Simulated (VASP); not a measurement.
# Li₂Se: optical spectrum of independent particles, by functional and spin-orbit coupling

Li₂Se, Fm-3m (no. 225), 3 atoms in the cell.

| Functional | Spin-orbit coupling | ε at zero frequency, electronic | Refractive index at 633 nm | Refractive index at 1064 nm | Direct gap on the mesh (eV) | Time (s) |
|---|---|---|---|---|---|---|
| PBE | no | 4.76 | 2.28 | 2.21 | 3.39 | 17 |
| LDA | no | 4.92 | 2.33 | 2.25 | 3.21 | 16 |
| PBEsol | no | 4.87 | 2.31 | 2.24 | 3.24 | 18 |
| r2SCAN | no | 4.20 | 2.12 | 2.07 | 4.14 | 95 |
| TB-mBJ | no | 3.81 | 2.00 | 1.97 | 4.74 | 123 |
| SCAN | no | 4.19 | 2.11 | 2.07 | 4.14 | 118 |
| PBE | yes | 4.76 | 2.28 | 2.21 | 3.26 | 90 |
| TB-mBJ | yes | 3.81 | 2.01 | 1.97 | 4.62 | 680 |

Limits: The pull between electron and hole is left out; rows 1, 2, 3, 4, 6, 7: the onset follows the functional's gap, which semilocal functionals usually make too small.

## Input of the first row

INCAR:
```
SYSTEM = Li2Se
PREC = Accurate
ENCUT = 580
ISMEAR = 0
SIGMA = 0.02
EDIFF = 1E-7
LASPH = .TRUE.
KPAR = 4
LWAVE = .TRUE.
LCHARG = .FALSE.
LOPTICS = .TRUE.
ALGO = Normal
NBANDS = 26
NEDOS = 2000
CSHIFT = 0.1
GGA = PE
```

KPOINTS:
```
k-points
0
Gamma
  10 10 10
```

POSCAR:
```
Li2Se
1.0
    0.0000000000      3.0025000000      3.0025000000
    3.0025000000      0.0000000000      3.0025000000
    3.0025000000      3.0025000000      0.0000000000
Se Li
1 2
Direct
    0.0000000000      0.0000000000      0.0000000000
    0.7500000000      0.7500000000      0.7500000000
    0.2500000000      0.2500000000      0.2500000000
```

Commands:
```
cat potpaw_PBE.64/Se/POTCAR potpaw_PBE.64/Li_sv/POTCAR > POTCAR
mpirun -np 4 vasp_std > vasp.out
```

Changes of row 7 against the first:
```
- NBANDS = 26
+ NBANDS = 52
+ LSORBIT = True
+ MAGMOM = 9*0
+ GGA_COMPAT = False
- mpirun -np 4 vasp_std > vasp.out
+ mpirun -np 4 vasp_ncl > vasp.out
```

VASP 6.6.1 took 17 s on 4 cores (Intel Xeon Platinum 8488C (Sapphire Rapids)), a shared host.
